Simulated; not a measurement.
**HgPd: response to strain**

HgPd is deformed so: equal xy, yz and zx engineering shear strains of -1 %. What stress and forces result, by LAPW, PAW and all-electron datasets made for the crystal?

Method: DFT PBEsol, scalar-relativistic.

## Step 1: The starting structure

Symmetry: P4/mmm, No. 123, tetragonal system. The conventional cell has a = 3.030 Å, b = 3.030 Å, c = 3.692 Å, α = 90.00°, β = 90.00°, γ = 90.00°. Around Hg (site symmetry 4/mmm) lie 8 Pd at 2.83 Å and 4 Hg at 3.03 Å. Pd (site symmetry 4/mmm) has 8 Hg at 2.83 Å and 4 Pd at 3.03 Å as nearest neighbours.

As a file:

```cif
data_structure
_symmetry_space_group_name_H-M 'P 1'
_symmetry_Int_Tables_number 1
_cell_length_a 3.0300
_cell_length_b 3.0300
_cell_length_c 3.6920
_cell_angle_alpha 90.000
_cell_angle_beta 90.000
_cell_angle_gamma 90.000
_cell_volume 33.89
loop_
_atom_site_label
_atom_site_type_symbol
_atom_site_fract_x
_atom_site_fract_y
_atom_site_fract_z
_atom_site_occupancy
Hg1 Hg 0.00000 0.00000 0.00000 1
Pd1 Pd 0.50000 0.50000 0.50000 1
```

Atoms are numbered in the order of the input: Hg1, Pd2.

## Step 2: After the deformation

Space group P4/mmm before, C2/m after.

## Step 3: Full-potential LAPW

Input file input.yaml:

```yaml
crystal:
  lattice:
    - [3.0299525574, -0.0151497628, -0.0151497628]
    - [-0.0151497628, 3.0299525574, -0.0151497628]
    - [-0.01846, -0.01846, 3.692]
  atoms:
    - { symbol: Hg, position: [0.0, 0.0, 0.0] }
    - { symbol: Pd, position: [0.5, 0.5, 0.5] }
kpoints:
  mp_grid: { grid: [11, 11, 9] }
  band_path:
    path:
      - [0.0, 0.0, 0.0]
      - [-0.5, 0.5, 0.0]
      - [-0.5, 0.5, 0.5]
      - [0.0, 0.0, 0.5]
      - [0.0, 0.0, 0.0]
      - [-0.5, 0.0, 0.5]
      - [0.0, 0.0, 0.0]
      - [-0.5, 0.0, 0.0]
    npoints: 5
scf:
  occupations: { method: fermi_dirac, width: 0.05 }
hamiltonian:
  xc: pbesol
  pseudopotentials: { kind: all_electron, lapw: { basis_error: 0.0005 } }
output:
  forces: true
  stress: true
  eigenvalues: true
```

On the command line:

```console
$ dft run input.yaml --threads 1 --pin off --max-ram 3072MiB --backend cpu --events-out ev --progress --plain --runs-dir out
```

## Step 4: Frozen-core PAW

Input file input.yaml:

```yaml
crystal:
  lattice:
    - [3.0299525574, -0.0151497628, -0.0151497628]
    - [-0.0151497628, 3.0299525574, -0.0151497628]
    - [-0.01846, -0.01846, 3.692]
  atoms:
    - { symbol: Hg, position: [0.0, 0.0, 0.0] }
    - { symbol: Pd, position: [0.5, 0.5, 0.5] }
kpoints:
  mp_grid: { grid: [11, 11, 9] }
scf:
  occupations: { method: fermi_dirac, width: 0.05 }
hamiltonian:
  xc: pbesol
  pseudopotentials: { kind: paw }
output:
  forces: true
  stress: true
  eigenvalues: true
  efg: { contact_densities: true }
```

## Step 5: Datasets made for this crystal

input.yaml: that of step 4 with these lines changed.

```diff
@@ -14,3 +14,3 @@
   xc: pbesol
-  pseudopotentials: { kind: paw }
+  pseudopotentials: { kind: all_electron, datasets: crystal }
 output:
```

(Steps that only read results are left out.)

What does the calculation give? Wanted: pressure; largest shear or deviatoric stress.

As calculated:

```
                                 quantity                                           value
                                 pressure  LAPW 0.10, PAW 0.11, crystal datasets 0.10 GPa
largest shear or deviatoric stress (LAPW)                                        0.69 GPa
```

In words: The largest part of the stress beyond the pressure is 0.69 GPa in size; the atoms are carried along and not relaxed. No run of the undeformed cell stands beside it, so the pressure holds what the given cell had before the change. PAW: stress within 0.02 GPa of LAPW. Crystal datasets: stress within 0.01 GPa of LAPW. Spin-orbit coupling is left out, though the cell holds Hg; in elements this heavy it can shift bands and gaps by tenths of an eV.

Run times: 3 timed runs behind this (inputs of 2 atoms) needed 13 s to 2.1 min of wall time each, on one thread of Arm Neoverse V2. The hosts were shared, and the program was a development build.
